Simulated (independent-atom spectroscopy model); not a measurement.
# Neutron scattering length density of BaHfN₂

Material: BaHfN₂, density 7.936 g/cm³ (from a DFT-relaxed cell). Calculated from tabulated bound coherent scattering lengths (real part) and cross sections, with absorption scaled as 1/v; nuclear scattering only. The compound holds a resonant absorber, so the scattering length and the 1/v rule are uncertain.

Wavelength 4.75 Å.

* Scattering length density: 4.39 × 10⁻⁶ Å⁻²
* Critical q: 0.0148 Å⁻¹
* Absorption coefficient: 4.00 cm⁻¹
* Incoherent coefficient: 0.0521 cm⁻¹
* N × coherent cross section (no crystal structure): 0.457 cm⁻¹
* 1/e length, absorption and incoherent: 2.47 mm
* X-ray scattering length density at Cu Kα (rₑNΣf₁, Henke): 52.9 × 10⁻⁶ Å⁻²
